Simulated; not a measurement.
# FeP: the effect of fixed moment

FeP:

```
Fe P
1.0
     5.18700    0.00000    0.00000
     0.00000    3.09300    0.00000
     0.00000    0.00000    5.79300
Fe P
4 4
Direct
  0.49500 0.75000 0.30000
  0.50500 0.25000 0.70000
  0.00500 0.25000 0.80000
  0.99500 0.75000 0.20000
  0.31000 0.75000 0.93000
  0.69000 0.25000 0.07000
  0.19000 0.25000 0.43000
  0.81000 0.75000 0.57000
```

Alike in all runs:

| Quantity | Value |
| --- | --- |
| Program | unnamed code |
| Task | single point |
| Functional | PBE |
| Potentials or basis | built-in PAW |
| Cutoff | 420 eV (not typed: the program's choice for these potentials) |
| k mesh | 5 × 7 × 4 |
| Occupations | fermi-dirac, width 0.05 eV |

| fixed moment | spin | starting moments | energy over the lowest run (meV/atom) | pressure (GPa) | largest force (eV/Å) |
| --- | --- | --- | --- | --- | --- |
| 0 | collinear spin, program default start | - | 0.0 | -6.4 | 0.33 |
| 3 | collinear spin, ferromagnetic start | [0.75, 0.75, 0.75, 0.75, 0.0, 0.0, 0.0, 0.0] μB | 5.2 | -3.5 | 0.32 |
| 6 | collinear spin, ferromagnetic start | [1.5, 1.5, 1.5, 1.5, 0.0, 0.0, 0.0, 0.0] μB | 120.2 | 4.8 | 0.44 |
| 9 | collinear spin, ferromagnetic start | [2.25, 2.25, 2.25, 2.25, 0.0, 0.0, 0.0, 0.0] μB | 326.8 | 16.8 | 0.70 |
| 12 | collinear spin, ferromagnetic start | [3.0, 3.0, 3.0, 3.0, 0.0, 0.0, 0.0, 0.0] μB | 678.9 | 32.4 | 0.83 |
| 15 | collinear spin, ferromagnetic start | [3.75, 3.75, 3.75, 3.75, 0.0, 0.0, 0.0, 0.0] μB | ? | ? | ? |
| 18 | collinear spin, ferromagnetic start | [4.5, 4.5, 4.5, 4.5, 0.0, 0.0, 0.0, 0.0] μB | 1962.7 | 69.2 | 0.85 |
| 24 | collinear spin, ferromagnetic start | [6.0, 6.0, 6.0, 6.0, 0.0, 0.0, 0.0, 0.0] μB | 4375.5 | 105.1 | 1.30 |

Q: What does the run with fixed moment 15 give?

A: Energy over the lowest run 1227.8 meV/atom; pressure 50.1 GPa; largest force 0.84 eV/Å.

Worked out: A parabola through the other rows of the energy over the lowest run, of slope 237 meV/atom per unit of fixed moment there, gives 1319.8 meV/atom, against the run's 1227.8. A parabola through the other rows of the pressure, of slope 5.56 GPa per unit of fixed moment there, gives 47.3 GPa, against the run's 50.1. A parabola through the other rows of the largest force, of slope 0.042 eV/Å per unit of fixed moment there, gives 0.86 eV/Å, against the run's 0.84.

Caveats: the total moment is fixed, so each spin has its own Fermi level; the thresholds are loose for stress; the pressure on the cell as given is tens of GPa (some runs); forces of over 1 eV/Å show positions far from the minimum, so gaps and moduli don't describe the material at rest (some runs).

Cost: 8 timed runs behind this (PBE single point; inputs of 8 atoms) took 4.7 to 11 s of wall time each (median 7.2 s), on 4 threads of Arm Neoverse V2. Launch command: `dft run input.yaml --threads 4 --pin off --max-ram 11264MiB --backend cpu --events-out ev --progress --plain --runs-dir out`. The hosts were shared, so the times are rough. The program was a development build.
